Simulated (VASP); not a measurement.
**SnS: single point with LDA**

The system is SnS.

```
CELL_PARAMETERS angstrom
0.00000 2.89092 2.89092
2.89092 0.00000 2.89092
2.89092 2.89092 0.00000
ATOMIC_POSITIONS crystal
Sn 0.50000 0.50000 0.50000
S 0.00000 0.00000 0.00000
```

Measurements of this composition are mostly on another form, of space group No. 62.

The cell isn't the ideal one: functional LDA, strained and moved within the space group.

| Property | Result |
| --- | --- |
| Program | VASP 6.6.1 |
| Task | single point |
| Functional | LDA |
| Potentials or basis | VASP PAW LDA potentials, release 64 (Sn_d, S) |
| Cutoff | 520 eV |
| k mesh | 8 × 8 × 8 |
| Occupations | gaussian, width 0.02 eV |
| Spin | no spin polarisation |

- Pressure: -2.8 GPa
- Band gap on the k mesh: 0.67 eV, indirect (least direct gap 0.74 eV)

Levels at points of the mesh, in eV from the valence-band top:
| k point | band 8 | band 9 | band 10 | band 11 | band 12 | band 13 |
| --- | --- | --- | --- | --- | --- | --- |
| (0.00, 0.00, 0.00) | -2.49 | -2.49 | -2.49 | 4.84 | 4.84 | 4.84 |
| (0.50, 0.00, 0.00) | -2.26 | -2.26 | 0.00 | 0.74 | 1.45 | 1.45 |
| (0.50, 0.50, 0.00) | -5.84 | -3.92 | -3.92 | 3.02 | 5.51 | 5.51 |

Run time: 9.7 s on 1 thread of Intel(R) Xeon(R) 6975P-C (Granite Rapids) (shared host), peak memory 0.15 GiB.

Caveat: spin-orbit coupling is left out, which moves the levels of the heavy elements. A k mesh can miss the band edges.
